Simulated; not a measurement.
# Hf3N4: tests of the settings

An exercise on one series of results from a longer session: the logs are not shown, and one member is left open.

Computed with an electronic-structure code (DFT PBE, scalar-relativistic, plane waves, PAW for the base; runs at other levels say so in their headings and inputs, unless a step's input says otherwise).

1 further run of the same task is left out (set aside as unsound or not needed).

### The starting structure

It takes space group R-3m (No. 166, trigonal). The conventional cell has a = 3.409 Å, b = 3.409 Å, c = 25.235 Å, α = 90.00°, β = 90.00°, γ = 120.00°. Hf (site symmetry 3m) is surrounded by 7 N at 2.04 to 2.59 Å. Around Hf (site symmetry -3m) lie 6 N at 2.27 Å. N (site symmetry 3m) has 6 Hf at 2.27 to 2.59 Å as nearest neighbours. Around N (site symmetry 3m) lie 4 Hf at 2.04 to 2.26 Å.

Coordinates:

```cif
data_structure
_symmetry_space_group_name_H-M 'R-3m:H'
_symmetry_Int_Tables_number 166
_cell_length_a 3.4092
_cell_length_b 3.4092
_cell_length_c 25.2348
_cell_angle_alpha 90.000
_cell_angle_beta 90.000
_cell_angle_gamma 120.000
_cell_volume 254.00
loop_
_atom_site_label
_atom_site_type_symbol
_atom_site_symmetry_multiplicity
_atom_site_Wyckoff_symbol
_atom_site_fract_x
_atom_site_fract_y
_atom_site_fract_z
_atom_site_occupancy
Hf1 Hf 6 c 0.33333 0.66667 0.88866 1
Hf2 Hf 3 a 0.00000 0.00000 0.00000 1
N1 N 6 c 0.66667 0.33333 0.95522 1
N2 N 6 c 0.00000 0.00000 0.86774 1
```

The structure comes from the Materials Project (structure only); it is used as listed.

### The base input

input.yaml

```yaml
crystal:
  lattice:
    - [1.7045948734, 0.984148309, 8.4115924527]
    - [-1.7045948734, 0.984148309, 8.4115924527]
    - [0.0, -1.9682966181, 8.4115924527]
  atoms:
    - { symbol: Hf, position: [0.221991, 0.221991, 0.221991] }
    - { symbol: Hf, position: [0.778009, 0.778009, 0.778009] }
    - { symbol: Hf, position: [0.0, 0.0, 0.0] }
    - { symbol: "N", position: [0.621885, 0.621885, 0.621885] }
    - { symbol: "N", position: [0.867737, 0.867737, 0.867737] }
    - { symbol: "N", position: [0.132263, 0.132263, 0.132263] }
    - { symbol: "N", position: [0.378115, 0.378115, 0.378115] }
basis:
  ecutwfc: 420
kpoints:
  mp_grid: { grid: [12, 12, 12] }
hamiltonian:
  xc: pbe
scf:
  occupations: { method: gaussian, width: 0.02 }
output:
  forces: true
  stress: true
  eigenvalues: true
  populations: true
  write_density: true
  write_potential: true
  elf: true
  volumetric_format: npy
```

It was run beforehand and gave: -6958.6700 eV/atom at zero smearing, pressure 1.59 GPa, largest force 0.069 eV/Å, gap on the mesh 1.10 eV, in 8 SCF cycles and 80 s.

The first run:

input.yaml

```yaml
crystal:
  lattice:
    - [1.7045948734, 0.984148309, 8.4115924527]
    - [-1.7045948734, 0.984148309, 8.4115924527]
    - [0.0, -1.9682966181, 8.4115924527]
  atoms:
    - { symbol: Hf, position: [0.221991, 0.221991, 0.221991] }
    - { symbol: Hf, position: [0.778009, 0.778009, 0.778009] }
    - { symbol: Hf, position: [0.0, 0.0, 0.0] }
    - { symbol: "N", position: [0.621885, 0.621885, 0.621885] }
    - { symbol: "N", position: [0.867737, 0.867737, 0.867737] }
    - { symbol: "N", position: [0.132263, 0.132263, 0.132263] }
    - { symbol: "N", position: [0.378115, 0.378115, 0.378115] }
basis:
  ecutwfc: 420
kpoints:
  mp_grid: { grid: [12, 12, 12] }
hamiltonian:
  xc: lda
scf:
  occupations: { method: gaussian, width: 0.02 }
output:
  forces: true
  stress: true
  eigenvalues: true
```

Started as:

```sh
> dft run input.yaml --threads 2 --pin off --max-ram 5120MiB --backend cpu --events-out ev --progress --plain --runs-dir out
```

Steps of the session up to this table: Functional set to LDA; Functional: PBEsol; Functional set to r2SCAN.

One table of the session follows, with a row left open; its other results are not shown here.

| functional | gap on the mesh (eV) | pressure (GPa) | largest force (eV/Å) |
| --- | --- | --- | --- |
| PBE | 1.10 | 1.6 | 0.069 |
| LDA | ? | ? | ? |
| PBEsol | 1.04 | -5.5 | 0.046 |
| r2SCAN | 1.42 | -2.4 | 0.205 |

Estimate the missing values for LDA.

As computed: gap on the mesh (eV): 1.01; pressure (GPa): -11.2; largest force (eV/Å): 0.197. In the column «gap on the mesh (eV)» it is the lowest.

CPU times come from a shared host, so they are rough.

The gap on the mesh runs from 1.01 eV (LDA) to 1.42 eV (r2SCAN). Pressures at the fixed cell order as LDA, PBEsol, r2SCAN, PBE, and so would the relaxed volumes, smallest first.

Caveats from the session: Only the runs so marked include spin-orbit coupling; the others lack it, which matters for elements this heavy.

Wall time of the runs with 7 atoms in the input, where recorded: PBEsol single point, 47 s; LDA single point, 49 s; r2SCAN single point, 1.9 min; PBE single point (3 runs), 2 to 3.7 min each; PBE single point with spin-orbit coupling, 9.2 min. They ran on 2 threads of AMD EPYC (Zen 3) or Intel Xeon at 2.5 GHz (Skylake/Cascade Lake). The times give a sense of scale, and aren't a controlled comparison. The machines were shared, and the program was a development build.
